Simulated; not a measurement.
# SiRu (Pm-3m): reference runs

Reference runs on SiRu: the cell as given and a disturbed copy.

Everything below comes from runs of the program. Logs are shortened: lines on timing, memory, paths and dates and some standing lists are left out, and cuts for length are marked.

## Step 1: The structure

Symmetry: Pm-3m, No. 221, cubic system. Conventional cell: a = 2.916 Å, b = 2.916 Å, c = 2.916 Å, α = 90.00°, β = 90.00°, γ = 90.00°. Ru (site symmetry m-3m) is surrounded by 8 Si at 2.53 Å. Si (site symmetry m-3m) has 8 Ru at 2.53 Å as nearest neighbours.

The cell comes from a database or a generator and needn't be the stable form of this composition.

## Step 2: Single point, PBE

File input.yaml:

```yaml
crystal:
  lattice:
    - [2.91612407, 0.0, 0.0]
    - [0.0, 2.91612407, 0.0]
    - [0.0, 0.0, 2.91612407]
  atoms:
    - { symbol: Ru, position: [0.0, 0.0, 0.0] }
    - { symbol: Si, position: [0.5, 0.5, 0.5] }
kpoints:
  mp_grid: { grid: [9, 9, 9] }
scf:
  occupations: { method: fermi_dirac, width: 0.05 }
hamiltonian:
  xc: pbe
  pseudopotentials: { kind: all_electron, lapw: { basis_error: 0.001 } }
output:
  forces: true
  stress: true
  eigenvalues: true
  populations: true
```

Potentials or basis: all-electron LAPW, scalar-relativistic.

The run is started by

```sh
$ dft run input.yaml --threads 1 --pin off --max-ram 3072MiB --backend cpu --events-out ev --progress --plain --runs-dir out
```

Standard output:

```text
Warning: RAYON_NUM_THREADS=1 ignored (pool sized by the plan → 1); use --threads N
Ru: projections on atomic orbitals take those of the free atom 1s2 2s2 2p6 3s2 3p6 3d10 4s2 4p6 4d7 5s1, of charge +0.00 (hamiltonian.pseudopotentials.projection_atoms)
Si: projections on atomic orbitals take those of the free atom 1s2 2s2 2p6 3s2 3p2, of charge +0.00 (hamiltonian.pseudopotentials.projection_atoms)
LAPW: plane waves up to 8.098 Å⁻¹, error target 1.0e-3 eV per atom; small_component_spin mean_spin; Si in spheres of 1.127 Å, 12 of its electrons in bands, Dirac shells []; Ru in spheres of 1.399 Å, 26 of its electrons in bands, Dirac shells [] (how accurate: hamiltonian.pseudopotentials.lapw.basis_error, Limitations)
Engine: dft, aarch64-unknown-linux-gnu
Pseudopotentials: kind: all_electron
Pseudopotential: Ru, LAPW, valence charge 26, lapw/all_electron/scalar/gaussian/Ru, Koelling and Harmon's equation, gaussian nucleus
Pseudopotential: Si, LAPW, valence charge 12, lapw/all_electron/scalar/gaussian/Si, Koelling and Harmon's equation, gaussian nucleus
Functional definition: PBE
  parameter kappa = 0.804
  parameter beta = 0.06672455060314922
  exchange = pbe_x(kappa = kappa, mu = beta*pi^2/3)
  correlation = pbe_c(beta = beta)
Crystal: 2 atoms, lattice volume = 24.798 Å³
Basis set: ecut = 249.8278317092808 eV, 251 PW (Γ), exchange–correlation at level 2
Bands: 23, of which v1, the nominal top of the filled ones, is band 19 counted from 1 (18 counted from 0)
Symmetry: 48 space group operations
Space group: Pm-3m (ITA 221), of the structure as read, at distance tolerance 2.9e-5 Å
k-points: 35 of 729
Non-local potential: Ru, projectors of the file, none
Non-local potential: Si, projectors of the file, none
Initial density: superposition of atomic densities (chi_scale 0.1, normalization cell, long waves kept (reshape's long-wave potential 0.00 eV rms))
Initial wavefunctions: plane waves of lowest kinetic energy (no species holds an atomic orbital)
Functional: x = pbe(κ = 0.804, μ = 0.2195149727645171), c = pbe(β = 0.06672455060314922)
iter 1 solved again at ethr=9.14e-4 eV; its pass at ethr=1.00e-1 eV (dr2=3.47e-1 eV) is discarded
SCF iter   1: F=—  HF=-131189.334513 eV  |F-HF|=—  |Δ(HF+E_count)|=         —  Δρ=3.93e-2  dr2=3.49e-1  ethr=9.14e-4  ⟨swp⟩=2.4  Hψ=5316  notcnv=0
preconditioner: auto → none  [insulator: Δε(μ)=0.280 eV  Ē_g=9.035 eV  σ=0.050 eV  W_gap=0.61  n_scr=6 (ndim 8)  ℏωp=25.8 eV  f_vac=0.000  D(μ)=0.60/eV (n_scr^D=0)  ε∞_Penn≈9.2]
SCF iter   2: F=—  HF=-131189.395353 eV  |F-HF|=—  |Δ(HF+E_count)|=   6.08e-2  Δρ=5.24e-2  dr2=1.11e0  ethr=9.14e-4  ⟨swp⟩=3.0  Hψ=2666  notcnv=0
iter 3 solved again at ethr=4.75e-5 eV; its pass at ethr=9.14e-4 eV (dr2=1.81e-2 eV) is discarded
SCF iter   3: F=—  HF=-131188.705503 eV  |F-HF|=—  |Δ(HF+E_count)|=   6.90e-1  Δρ=1.01e-2  dr2=1.80e-2  ethr=4.75e-5  ⟨swp⟩=2.0  Hψ=3961  notcnv=0
SCF iter   4: F=—  HF=-131188.690874 eV  |F-HF|=—  |Δ(HF+E_count)|=         —  Δρ=1.04e-3  dr2=3.21e-4  ethr=4.73e-5  ⟨swp⟩=2.1  Hψ=2378  notcnv=0
the basis was enlarged: its passes take 850.5 KiB over the memory plan, 1 of 1 planned eigensolver slots
SCF iter   5: F=—  HF=-131188.690216 eV  |F-HF|=—  |Δ(HF+E_count)|=   6.58e-4  Δρ=4.23e-4  dr2=3.34e-5  ethr=8.46e-7  ⟨swp⟩=2.1  Hψ=2284  notcnv=0
SCF iter   6: F=—  HF=-131188.690174 eV  |F-HF|=—  |Δ(HF+E_count)|=   4.17e-5  Δρ=8.05e-5  dr2=1.23e-6  ethr=8.78e-8  ⟨swp⟩=2.0  Hψ=2277  notcnv=0
SCF iter   7: F=-131188.690174 eV  HF=-131188.690174 eV  |F-HF|=1.73e-8  |Δ(HF+E_count)|=   4.99e-7  Δρ=1.10e-5  dr2=1.92e-8  ethr=3.24e-9  ⟨swp⟩=2.1  Hψ=2280  notcnv=0
SCF 1 converged in 7 iterations: F = -131188.690174 eV  dr2 = 1.92e-8
SCF converged after 7 iterations
Free energy (F): -131188.690174 eV
Harris-Foulkes:  -131188.690174 eV  (|F-HF|=1.73e-8)
Internal energy: -131188.687099 eV  (E = F + TS)
E sigma→0 (E₀):  -131188.688636 eV
Entropy (-TS):   -0.003075 eV (-1.538 meV/atom)
Fermi energy:    21.925810 eV
--- Per-component energies (eV) ---
  E_band       = -3140.077023
  E_kinetic    = 136129.117239
  E_xc         = -4213.546678
  E_electrostatic = -263104.257660  (all electrons and nuclei)
  E_smearing   = -0.003075  (= −TS)
  E_closure    = 0.000000  (closes the sum)
  E_atoms      = -131172.800773  (free atoms, spherical and without spin; not in F)
  Σ components = -131188.690174   (vs F -131188.690174, Δ=0.00e0)
  Basis errors (estimates in eV, not in F): energy 2.9e-4 per atom: plane waves 2.5e-4 (1.3e-4 summed), levels above the bands 1.5e-59, relativity 3.8e-8, radial functions 3.8e-5, core shells 2.7e-7; eigenvalues (radial functions only) 1.9e-6; not estimated: angular momenta, meshes, grids; target (lapw.basis_error) 1.0e-3; muffin-tin radii Si 1.127 Å, Ru 1.399 Å
--- Forces (eV/Å), atoms counted from 1 ---
  atom   1  Ru     0.00000000     0.00000000    -0.00000000
  atom   2  Si     0.00000000     0.00000000     0.00000000
  max |Σ_I F_I| component: 4.73e-30 eV/Å
--- Stress (GPa, compression-positive) ---
        5.731095      -0.000000       0.000000
       -0.000000       5.731095       0.000000
        0.000000       0.000000       5.731095
  P = ⅓ Tr σ = 5.7311 GPa (57.311 kbar)
--- Band table (eV; the first three rows and the last of 35) ---
  k-point 0: bands = ["-247.7578", "-247.7578", "-247.7195", "-247.7195", "-247.7195", "-113.0643", "-69.1135", "-69.1135", "-69.1135", "-51.0632", "-20.9961", "-20.9961", "-20.9961", "8.6601", "16.7138", "16.7138", "20.9483", "20.9483", "20.9483", "24.5082", "24.5082", "24.5082", "31.2716"]
  k-point 1: bands = ["-247.7578", "-247.7578", "-247.7195", "-247.7195", "-247.7195", "-113.0642", "-69.1137", "-69.1134", "-69.1134", "-51.0605", "-21.0297", "-20.9932", "-20.9932", "8.9003", "16.7226", "16.8123", "20.4797", "20.4797", "20.9860", "23.7226", "25.1511", "25.1511", "30.6896"]
  k-point 2: bands = ["-247.7578", "-247.7578", "-247.7195", "-247.7195", "-247.7195", "-113.0642", "-69.1142", "-69.1134", "-69.1134", "-51.0538", "-21.1139", "-20.9857", "-20.9857", "9.5973", "16.4585", "17.0782", "19.6388", "19.6388", "21.0832", "22.6559", "26.5329", "26.5329", "29.4116"]
  k-point 34: bands = ["-247.7578", "-247.7578", "-247.7195", "-247.7195", "-247.7195", "-113.0639", "-69.1149", "-69.1149", "-69.1149", "-50.9991", "-21.2001", "-21.1992", "-21.1992", "14.3965", "14.8656", "14.8656", "19.2752", "22.0810", "22.0810", "23.5068", "25.0629", "25.0629", "28.5690"]
--- Löwdin populations: 2 sites ---
  site symbol       q [e]
     0     Ru     44.0229
     1     Si     13.8040
  spilling = 0.002985 (of n_electrons = 58.000000)
```

Run time: 6.7 s. Hardware: 1 thread of Arm Neoverse V1, shared host; peak memory 0.28 GiB.

What came out:

```
Free energy            : -131188.6902 eV
Pressure               : 5.7 GPa
Band gap on the k mesh : none (metal or under the smearing width)
```

## Step 3: Single point, PBE (atoms moved at random, drawn with an rms of 0.05 Å)

Changes to input.yaml since step 2:

```diff
@@ -6,4 +6,4 @@
   atoms:
-    - { symbol: Ru, position: [0.0, 0.0, 0.0] }
-    - { symbol: Si, position: [0.5, 0.5, 0.5] }
+    - { symbol: Ru, position: [-0.006762, -0.012727, -0.007511] }
+    - { symbol: Si, position: [0.496187, 0.512719, 0.509741] }
 kpoints:
```

Potentials or basis: all-electron LAPW, scalar-relativistic.

The run is started by

```sh
$ dft run input.yaml --threads 1 --pin off --max-ram 3072MiB --backend cpu --events-out ev --progress --plain --runs-dir out
```

Standard output:

```text
Warning: RAYON_NUM_THREADS=1 ignored (pool sized by the plan → 1); use --threads N
Ru: projections on atomic orbitals take those of the free atom 1s2 2s2 2p6 3s2 3p6 3d10 4s2 4p6 4d7 5s1, of charge +0.00 (hamiltonian.pseudopotentials.projection_atoms)
Si: projections on atomic orbitals take those of the free atom 1s2 2s2 2p6 3s2 3p2, of charge +0.00 (hamiltonian.pseudopotentials.projection_atoms)
LAPW: plane waves up to 8.411 Å⁻¹, error target 1.0e-3 eV per atom; small_component_spin mean_spin; Si in spheres of 1.098 Å, 12 of its electrons in bands, Dirac shells []; Ru in spheres of 1.351 Å, 26 of its electrons in bands, Dirac shells [] (how accurate: hamiltonian.pseudopotentials.lapw.basis_error, Limitations)
[... 3 set-up lines as earlier in the session ...]
[... 50 lines left out ...]
--- Stress (GPa, compression-positive) ---
        6.570083       0.169418       0.115301
        0.169418       6.387154       0.989241
        0.115301       0.989241       6.491961
  P = ⅓ Tr σ = 6.4831 GPa (64.831 kbar)
--- Band table (eV; the first three rows and the last of 365) ---
  k-point 0: bands = ["-247.7540", "-247.7528", "-247.7168", "-247.7148", "-247.7148", "-113.0592", "-69.1090", "-69.1080", "-69.1074", "-51.0629", "-21.0009", "-20.9994", "-20.9919", "8.6623", "16.6962", "16.6983", "20.9086", "20.9349", "20.9508", "24.5322", "24.5351", "24.5559", "31.2535"]
  k-point 1: bands = ["-247.7540", "-247.7528", "-247.7168", "-247.7148", "-247.7148", "-113.0592", "-69.1090", "-69.1082", "-69.1073", "-51.0602", "-21.0315", "-20.9973", "-20.9912", "8.9025", "16.7068", "16.7957", "20.4553", "20.4759", "20.9765", "23.7291", "25.1713", "25.2060", "30.6839"]
  k-point 2: bands = ["-247.7540", "-247.7528", "-247.7168", "-247.7148", "-247.7148", "-113.0592", "-69.1090", "-69.1087", "-69.1073", "-51.0535", "-21.1156", "-20.9899", "-20.9839", "9.5992", "16.4466", "17.0614", "19.6183", "19.6459", "21.0720", "22.6561", "26.5494", "26.5718", "29.4055"]
  k-point 364: bands = ["-247.7540", "-247.7528", "-247.7168", "-247.7148", "-247.7148", "-113.0591", "-69.1091", "-69.1090", "-69.1081", "-51.0358", "-21.2655", "-21.0055", "-20.9953", "12.1628", "14.3854", "17.7436", "18.1030", "19.0257", "20.6511", "22.9686", "27.5118", "28.0460", "30.6870"]
--- Löwdin populations: 2 sites ---
  site symbol       q [e]
     0     Ru     44.0252
     1     Si     13.8016
  spilling = 0.002986 (of n_electrons = 58.000000)
```

populations.tsv:

```text
# site	symbol	l	j	q
# orbitals = lowdin
# n_electrons = 58.000000
# spilling = 0.002986
# projection_atom_Ru: 1s2 2s2 2p6 3s2 3p6 3d10 4s2 4p6 4d7 5s1
# projection_atom_Si: 1s2 2s2 2p6 3s2 3p2
0	Ru	0_1S	-	1.999995
0	Ru	0_2S	-	1.999773
0	Ru	0_3S	-	1.996239
0	Ru	0_4S	-	1.939476
0	Ru	0_5S	-	0.519817
0	Ru	1_2P	-	5.999999
0	Ru	1_3P	-	5.999911
0	Ru	1_4P	-	5.987877
0	Ru	2_3D	-	9.999976
0	Ru	2_4D	-	7.582147
1	Si	0_1S	-	1.999838
1	Si	0_2S	-	1.986755
1	Si	0_3S	-	1.167432
1	Si	1_2P	-	5.996729
1	Si	1_3P	-	2.650844
```

Run time: 84 s. Hardware: 1 thread of Arm Neoverse V1, shared host; peak memory 0.71 GiB.

What came out:

```yaml
Free_energy: -131188.6697 eV
Pressure: 6.5 GPa
Largest_force: 0.459 eV/Å
Band_gap_on_the_k_mesh: none (metal or under the smearing width)
```

Forces on the atoms (eV/Å):
```
Ru   0.044  0.377  0.258
Si  -0.044 -0.377 -0.258
```
